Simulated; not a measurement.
## Calculated gradients around a point defect for BN with an N vacancy

Defect: an N vacancy, cell charge +1, 35 atoms; a supercell of BN (space group P6_3/mmc) built from a Materials Project structure (computed, not necessarily an observed phase), with all atoms left at the host's positions.

```cif
data_structure
_symmetry_space_group_name_H-M 'P 1'
_symmetry_Int_Tables_number 1
_cell_length_a 7.5049
_cell_length_b 7.5049
_cell_length_c 7.3693
_cell_angle_alpha 90.000
_cell_angle_beta 90.000
_cell_angle_gamma 120.000
_cell_volume 359.46
loop_
_atom_site_label
_atom_site_type_symbol
_atom_site_fract_x
_atom_site_fract_y
_atom_site_fract_z
_atom_site_occupancy
B1 B 0.22222 0.11111 0.75000 1
B2 B 0.22222 0.44444 0.75000 1
B3 B 0.22222 0.77778 0.75000 1
B4 B 0.55556 0.11111 0.75000 1
B5 B 0.55556 0.44444 0.75000 1
B6 B 0.55556 0.77778 0.75000 1
B7 B 0.88889 0.11111 0.75000 1
B8 B 0.88889 0.44444 0.75000 1
B9 B 0.88889 0.77778 0.75000 1
B10 B 0.11111 0.22222 0.25000 1
B11 B 0.11111 0.55556 0.25000 1
B12 B 0.11111 0.88889 0.25000 1
B13 B 0.44444 0.22222 0.25000 1
B14 B 0.44444 0.55556 0.25000 1
B15 B 0.44444 0.88889 0.25000 1
B16 B 0.77778 0.22222 0.25000 1
B17 B 0.77778 0.55556 0.25000 1
B18 B 0.77778 0.88889 0.25000 1
N19 N 0.00000 0.33333 0.75000 1
N20 N 0.00000 0.66667 0.75000 1
N21 N 0.33333 0.00000 0.75000 1
N22 N 0.33333 0.33333 0.75000 1
N23 N 0.33333 0.66667 0.75000 1
N24 N 0.66667 0.00000 0.75000 1
N25 N 0.66667 0.33333 0.75000 1
N26 N 0.66667 0.66667 0.75000 1
N27 N 0.00000 0.00000 0.25000 1
N28 N 0.00000 0.33333 0.25000 1
N29 N 0.00000 0.66667 0.25000 1
N30 N 0.33333 0.00000 0.25000 1
N31 N 0.33333 0.33333 0.25000 1
N32 N 0.33333 0.66667 0.25000 1
N33 N 0.66667 0.00000 0.25000 1
N34 N 0.66667 0.33333 0.25000 1
N35 N 0.66667 0.66667 0.25000 1
```

Sites (sets of like atoms) are named by element and the number of their first atom in this list.

The vacancy sits at fractional position (0.0000, 0.0000, 0.7500).

Level of theory: DFT, PBE, plane waves and PAW, scalar-relativistic, collinear spin, 420 eV cutoff, Γ-centred 3×3×3 k-points, Fermi–Dirac smearing 0.01 eV, cell charge +1. Start moments as typed (μB): 0.5 0 0 0 0 0 0.5 0 0.5 0 0 0 0 0 0 0 0 0 0 0 0 0 0 0 0 0 0 0 0 0 0 0 0 0 0 by atom.

V_zz is the principal component of the electric field gradient with the largest magnitude, η = (V_xx − V_yy)/V_zz and C_Q = eQV_zz/h.

Moments used: Q(11B) = 40.59 mb; Q(14N) = 20.44 mb.

The last gradient column comes from a run on the pure host: its own cell of 4 atoms at the same lattice, PBE, 15×15×5 k-points, atoms as given. Small differences can come from the two k-meshes. Its pressure is 3 GPa.

(1) What gradients do the nuclei at and around the defect feel?

Answers

(1) The start moments die out, and the cell ends without spin.

| site | atoms alike | distance (Å) | to the next image (Å) | V_zz (10²¹ V/m²) | η | C_Q (MHz) | V_zz (η) in the pure host |
| --- | --- | --- | --- | --- | --- | --- | --- |
| B1 | 3 | 1.44 | 6.30 | -2.73 | 0.60 | -2.68 | 2.79 (0.00) |
| N19 | 6 | 2.50 | 5.00 | 1.41 | 0.22 | 0.699 | -0.23 (0.00) |
| B2 | 3 | 2.89 | 5.21 | 2.94 | 0.07 | 2.88 | 2.79 (0.00) |
| N27 | 1 | 3.68 | 3.68 | 0.39 | 0.00 | 0.192 | -0.23 (0.00) |
| B4 | 3 | 3.82 | 3.82 | 2.71 | 0.10 | 2.66 | 2.79 (0.00) |
| B10 | 3 | 3.96 | 3.96 | 2.81 | 0.01 | 2.76 | 2.79 (0.00) |
| B11 | 3 | 5.31 | 5.31 | 2.81 | 0.00 | 2.76 | 2.79 (0.00) |
| N32 | 1 | 5.69 | 5.69 | 0.035 | 0.00 | 0.017 | -0.23 (0.00) |

The nearest sites are listed, then the nearest (where missing) and the farthest of each element: 8 of 13 sites, with |V_zz| up to 2.82 on the others.

Against the pure host, among the host's own atoms, the gradient tensor moves most on B1 at 1.44 Å, by 1.94 along its most changed direction (V_zz from 2.79 to -2.73, now along another axis); on N32, the farthest listed (5.69 Å), it moves by 0.26. On B1 and N19 the largest value lies along another axis than in the host, so the two V_zz can't be compared directly. On N27 the defect's part outweighs the host's, and V_zz turns sign along the same axis.

The defect repeats with the cell of 35 atoms, so it feels its images. N27, B4, B10, B11 and N32 lie about as near to a second image as to the first, so V_zz and η there (zeros too) aren't those beside a lone defect. A uniform background compensates the cell's charge.  The neighbours have not yet relaxed around the defect (largest force 1.7 eV/Å), and relaxing can change the values around it severalfold.

Timing: of two timed runs behind this (inputs of 4 to 35 atoms), the shorter needed 3 s of wall time and the longer 94 s, on one thread of Arm Neoverse V1 or Arm Neoverse V2. Launch command: `dft run input.yaml --threads 1 --pin off --max-ram 3072MiB --backend cpu --events-out ev --progress --plain --runs-dir out`. The machines were shared with other jobs. The program was a development build.
